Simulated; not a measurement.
## MoS2: the effect of functional

Crystal: MoS2.

```
CELL_PARAMETERS angstrom
3.18384 0.00000 0.00000
-1.59192 2.75729 0.00000
0.00000 0.00000 6.22716
ATOMIC_POSITIONS crystal
Mo 0.00000 0.00000 0.50000
S 0.66667 0.33333 0.74468
S 0.33333 0.66667 0.25532
```

Measurements of this composition are mostly on another form, of space group No. 194.

The cell isn't the ideal one: volume scaled by 0.96.

Alike in all runs:

* Program: an electronic-structure code
* Task: single point
* Potentials or basis: all-electron LAPW, scalar-relativistic
* Cutoff: 245 eV (chosen from the basis error)
* Basis error allowed: 0.002 eV/atom
* k mesh: 9 × 9 × 4
* Occupations: fermi-dirac, width 0.05 eV
* Spin: no spin polarisation

Problem. One run gave: pressure -0.4 GPa; largest force 0.52 eV/Å. Which functional did it use?
A. r2SCAN
B. PBEsol
C. LDA

Solution. C.

| functional | pressure (GPa) | largest force (eV/Å) |
| --- | --- | --- |
| LDA | -0.4 | 0.52 |
| PBEsol | 2.2 | 0.70 |
| r2SCAN | 6.1 | 0.78 |

Caveats: this functional lacks dispersion, which binds the layers, so the pressure and a relaxed spacing across them are unreliable (some runs).

Wall time of the runs with 3 atoms in the input: LDA single point, 7.6 s on 2 threads of Arm Neoverse V2; PBEsol single point, 8.8 s on 2 threads of Arm Neoverse V1; r2SCAN single point, 10 s on 2 threads of Arm Neoverse V2. Each time covers all that its run computed. The hosts were shared with other jobs. The program was a development build.
